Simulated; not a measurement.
Runs of the program on FePt3 (Isoferroplatinum). The structure is cubic, space group Pm-3m (No. 221). The conventional cell has a = 3.864 Å, b = 3.864 Å, c = 3.864 Å, α = 90.00°, β = 90.00°, γ = 90.00°. Pt (site symmetry 4/mmm) is surrounded by 8 Pt at 2.73 Å and 4 Fe at 2.73 Å. Fe (site symmetry m-3m) has 12 Pt at 2.73 Å as nearest neighbours.

```csv
task,level,spin,cell,k mesh,points for each segment of the path,atoms under strain,gap on the mesh (eV),pressure (GPa),moment (μB)
band structure,PBEsol,"collinear, ferromagnetic start",as given,7 × 7 × 7,14,-,none,-0.8,4.28
band structure,LDA,"non-collinear, ferromagnetic start, SOC",as given,5 × 5 × 5,14,-,none,-7.4,4.27
elastic constants,PBEsol,"collinear, ferromagnetic start",as given,5 × 5 × 5,-,relaxed,none,(a),(b)
relaxation of cell and atoms,PBEsol,"collinear, ferromagnetic start",relaxed,7 × 7 × 7,-,-,-,0.0,4.26
```

Alike in all rows: potentials or basis built-in PAW; cutoff (eV) 420; smearing fermi-dirac 0.05 eV.

**Question.** Fill in the values left out.

**Answer.** (a) -1.0; (b) 4.51.

Caveats: the PAW data sets come from PBE, with cores solved anew for the run's functional, which leaves a small shift of forces and pressure; spin-orbit coupling is left out, which moves the levels of the heavy elements (some runs); the thresholds are loose for stress (some runs); elastic constants of metals need much finer meshes, so these are rough (some runs); the plane-wave basis is chosen anew once the cell has moved, so the energies of steps on either side of that aren't comparable (some runs).

A k mesh can miss the band edges, and rows without SOC leave out spin-orbit coupling on Pt.

A gap of «none» marks a metal or a gap under the smearing width.

Wall-clock times with 4 atoms in the input: PBEsol band structure, 11 s; PBEsol cell relaxation, 14 s; PBEsol elastic-constant run, 19 s; LDA band structure with spin-orbit coupling, 57 s. They ran on 2 threads of AMD EPYC 7R13 (Zen 3) or Intel Xeon Platinum 8259CL (Skylake/Cascade Lake). Launch command: `dft run input.yaml --threads 2 --pin off --max-ram 5632MiB --backend cpu --events-out ev --progress --plain --runs-dir out`. Each time covers all that its run computed. The hosts were shared with other jobs. The program was a development build.
